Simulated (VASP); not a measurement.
Write the native input for VASP 6.6.1 that does the following.

* Task: single point
* Functional: PBE
* Potentials or basis: VASP PAW PBE potentials, release 64 (Sr_sv, Te)
* Cutoff: 520 eV
* k mesh: 8 × 8 × 8
* Occupations: gaussian, width 0.05 eV
* Spin: no spin polarisation
* Dipole correction: no
* Further INCAR settings: ALGO = Normal; EDIFF = 1e-06; NBANDS = 15

The structure of SrTe lies in POSCAR:

```
SrTe
1.0
    4.0879160000      0.0000000000      0.0000000000
    0.0000000000      4.0879160000      0.0000000000
    0.0000000000      0.0000000000      4.0879160000
Sr Te
1 1
Direct
    0.0000000000      0.0000000000      0.0000000000
    0.4755376578      0.5000000000      0.5000000000
```

The cell comes from a database or a generator and needn't be the stable form of this composition.

The cell isn't the ideal one: atom 2 (Te) moved by (-0.100, +0.000) A along x and y.

One way to write it, as run:

INCAR

```
SYSTEM = SrTe
  PREC = Accurate
  ENCUT = 520
  EDIFF = 1E-6
  ISMEAR = 0
  SIGMA = 0.05
  LREAL = .False.
  LASPH = .True.
  NELM = 100
  ALGO = Normal
  ISIF = 2
  LWAVE = .False.
  LCHARG = .False.
  GGA = PE
  NBANDS = 15
```

KPOINTS

```
regular mesh
0
Gamma
  8 8 8
  0 0 0
```

Potentials or basis: VASP PAW PBE potentials, release 64 (Sr_sv, Te).

The run is started by

```bash
$ cat potpaw_PBE.64/Sr_sv/POTCAR potpaw_PBE.64/Te/POTCAR > POTCAR
$ mpirun -np 1 vasp_std > vasp.out
```

Results of the run:

```json
{
  "Pressure": "0.1 GPa",
  "Largest force": "0.095 eV/Å",
  "Band gap on the k mesh": "0.48 eV, direct"
}
```

Caveat: spin-orbit coupling is left out, which moves the levels of the heavy elements.

Wall time 48 s on 1 thread of Intel(R) Xeon(R) Platinum 8488C (Sapphire Rapids), with other jobs on the host, peak memory 0.22 GiB.
